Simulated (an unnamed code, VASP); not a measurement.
# One calculation of LiBr, two programs

```xyz
4
Lattice="4.1121 0.0000 0.0000 -2.0560 3.5612 0.0000 0.0000 0.0000 6.6484" Properties=species:S:1:pos:R:3 pbc="T T T"
Br    0.0000    2.3741    6.6359
Br    2.0560    1.1871    3.3117
Li    0.0000    2.3741    2.5056
Li    2.0560    1.1871    5.8298
```

Change from the starting cell: volume scaled by 0.98.

Alike in both runs: task single point; functional PBE; k mesh 8 × 8 × 4; occupations fermi-dirac, width 0.05 eV; no spin polarisation.

```csv
,VASP,unnamed code
version,VASP 6.6.1,unnamed code
potentials or method,"VASP PAW PBE potentials, release 64 (Br, Li_sv)",unnamed-code PAW
plane-wave cutoff (eV),520,420
valence electrons in the cell,20,20
```

```tsv
	VASP	unnamed code	unnamed code less VASP
gap on the k mesh at the Fermi level (eV)	5.06	5.06	-0.005
least direct gap on the mesh (eV)	5.06	5.06	-0.005
```

 A k mesh can miss the band edges.

Run times:

- unnamed code: 1.5 s of wall time on 2 threads of an Arm Neoverse V2, started by `dft run input.yaml --threads 2 --pin off --max-ram 5120MiB --backend cpu --events-out ev --progress --plain --runs-dir out`.

Each run was timed once on a host shared with other jobs, which can slow it. A time includes anything else that the run computed. The unnamed code was a development build. These times show the scale of the cost.
